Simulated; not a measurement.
**ZrH2 under pressure: fit and missing row**

ZrH2, Fm-3m, a = 4.808 Å. The structure is a Materials Project entry; whether it is the stable form wasn't checked. The program: PBE, PAW, 420 eV, Γ-centred 16×16×16 mesh on 3 atoms, Gaussian smearing 0.10 eV; no spin polarisation. Cell and atoms are relaxed at each pressure, and no other structure is tried, so the rows at high pressure may lie past a change of phase.

| V (Å³/atom) | P (GPa) |
| --- | --- |
| ? | 89.97 |
| 7.319 | 49.99 |
| 8.040 | 24.99 |
| 8.574 | 12.00 |
| 9.000 | 4.04 |
| 9.193 | 1.00 |
| 9.263 | -0.02 |
| 9.332 | -1.00 |

Problem. Take V0 = 9.263 Å³/atom, count pressures from its P0 = -0.02 GPa, fit the third-order Birch–Murnaghan form to the other rows, and predict the missing volume.

Solution. With the Eulerian strain f = ½[(V0/V)^(2/3) − 1] and y = (P − P0)/[3f(1 + 2f)^(5/2)], the form is the line y = B0 + 1.5 B0 (B0′ − 4) f. Rows (f, y): 0.08502, 132.4; 0.04950, 133.0; 0.02644, 133.2; 0.00969, 133.1; 0.00253, 132.7; -0.00247, 133.9. Means f = 0.02845, y = 133.05; Σ(Δf)² = 0.005627, ΣΔfΔy = -0.05627; the slope is their ratio. y = 133.3 − 10.00 f GPa, so B0 = 133.3 GPa and B0′ = 4 + 2 × (-10.00)/(3 × 133.3) = 3.95. P = 89.97 GPa is met at f = 0.12834 (y = 132.02), so V = V0 (1 + 2f)^(−3/2) = 6.575 Å³/atom. The run gave 6.569 Å³/atom, so the fit is 0.006 Å³/atom too high, 0.22 % of the span of the series, against an rms of 0.0007 Å³/atom on the fitted rows. The row lies outside the fitted range. A fourth-order term fitted to the same rows gives P = 90.22 GPa at this row's volume (the line 90.39, the run 89.97), which recovers part of the miss.

Run times: 8 of the runs behind this (inputs of 3 atoms) needed 4.5 to 18 s of wall time each (median 8.8 s), on one thread (processor not recorded). Among them: PBE cell relaxation, 18 s. The program was a development build.
